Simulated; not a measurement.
## Property card for ZnSiP$_{2}$

All numbers below come from an electronic-structure code, DFT PBE, scalar-relativistic, plane waves, PAW.

Settings: cutoff 420 eV, Γ-centred mesh 8×8×8 on the computed 8-atom cell, Gaussian smearing of 0.02 eV; no spin polarisation.

The structure is relaxed at this level of theory with its symmetry kept. Whether it is the stable form of this composition wasn't checked.

Symmetry: I-42d, No. 122, tetragonal system. The conventional cell has a = 5.418 Å, b = 5.418 Å, c = 10.538 Å, α = 90.00°, β = 90.00°, γ = 90.00°. Around Zn (site symmetry -4) lie 4 P at 2.38 Å. Si (site symmetry -4) is surrounded by 4 P at 2.27 Å. P (site symmetry 2) has 2 Si at 2.27 Å and 2 Zn at 2.38 Å as nearest neighbours.

| Item | Value |
| --- | --- |
| Volume per atom | 19.33 Å³ |
| Formation energy from the elements' standard states (uncorrected) | -0.337 eV/atom |
| Kohn–Sham band gap | 1.36 eV, direct at Γ |
| Löwdin character of the top 1 eV of the valence band | P 3p 83 %, unprojected 6 % |
| Löwdin character of the lowest 1 eV of the conduction band | Si 3p 27 %, P 3p 26 %, Si 3s 11 %, P 3s 10 %, unprojected 22 % |
| Electron masses at the edge by Cartesian direction of the standard setting (m_e; degenerate bands sorted by energy; no spin-orbit coupling) | x: 0.26; y: 0.26; z: 1.5 |
| Hole masses at the edge by Cartesian direction of the standard setting (m_e; degenerate bands sorted by energy; no spin-orbit coupling) | x: 0.40; y: 0.40; z: 0.16 |
| Bulk modulus | 84 GPa |
| Its pressure derivative | 4.5 |
| Bader charges (e) | Zn (2 in the cell) 0.61, Si (2 in the cell) 1.88, P (4 in the cell) -1.24 |

Run times: 11 of the runs behind this (inputs of 2 to 8 atoms) needed 1.4 s to 2.8 min of wall time each (median 43 s), on 1 to 2 threads of Arm Neoverse V1 or Intel Xeon Platinum 8488C (Sapphire Rapids), where recorded. For example: PBE cell relaxation, 43 s on 2 threads; PBE fixed-volume relaxation (4 runs), 69 to 77 s each on 2 threads; PBE single point, 2.8 min on 2 threads. The times give a sense of scale, and aren't a controlled comparison. Some hosts were shared, so the times are rough. The program was a development build.
